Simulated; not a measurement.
LiPt2: do energies and stresses tell the same story?

Theory: DFT PBEsol, scalar-relativistic, plane waves, PAW.

Settings: cutoff 420 eV, Γ-centred mesh 8×8×8 on the computed 6-atom cell, Gaussian smearing of 0.10 eV; no spin polarisation.

Relaxed cell: Fd-3m, a = 7.348 Å, b = 7.348 Å, c = 7.348 Å, α = 90.00°, β = 90.00°, γ = 90.00°, 6 atoms in the primitive cell. Whether it is the stable form of this composition wasn't checked.

Energies at zero smearing and pressures from the stress tensor, at volumes with shape and atoms relaxed:
```csv
V (Å³/atom),E − E(first) (meV/atom),P (GPa)
14.545,0.00,27.13
15.041,-70.02,18.41
15.536,-115.35,11.13
16.032,-140.09,5.06
16.528,-147.64,0.00
17.024,-140.85,-4.22
17.520,-122.12,-7.74
18.181,-82.01,-11.51
```

Q: Check P = −dE/dV between neighbouring volumes, and get the bulk modulus from the pressures alone.

A: With 1 eV/Å³ = 160.2 GPa:
| middle V (Å³/atom) | −ΔE/ΔV (GPa) | mean P (GPa) |
| --- | --- | --- |
| 14.793 | 22.626 | 22.767 |
| 15.288 | 14.647 | 14.771 |
| 15.784 | 7.994 | 8.099 |
| 16.280 | 2.439 | 2.531 |
| 16.776 | -2.194 | -2.113 |
| 17.272 | -6.053 | -5.980 |
| 17.850 | -9.720 | -9.621 |

The two differ by 0.14 GPa at most. The mean of two end pressures misses the average over a step by about ΔV² P″/12, up to 0.13 GPa here; with that taken off 0.02 GPa remains. Around V = 16.528 Å³/atom, the two neighbours give B = −V ΔP/ΔV = 16.528 × 9.29 / 0.992 = 154.8 GPa, against B0 = 153.9 GPa from the Birch–Murnaghan fit of the energies.

Spin–orbit coupling is left out, which can shift energies with elements as heavy as these.

Cost: 9 runs of about 1.4 core-minutes in all, on Intel Xeon 6975P-C (Granite Rapids) (shared hosts).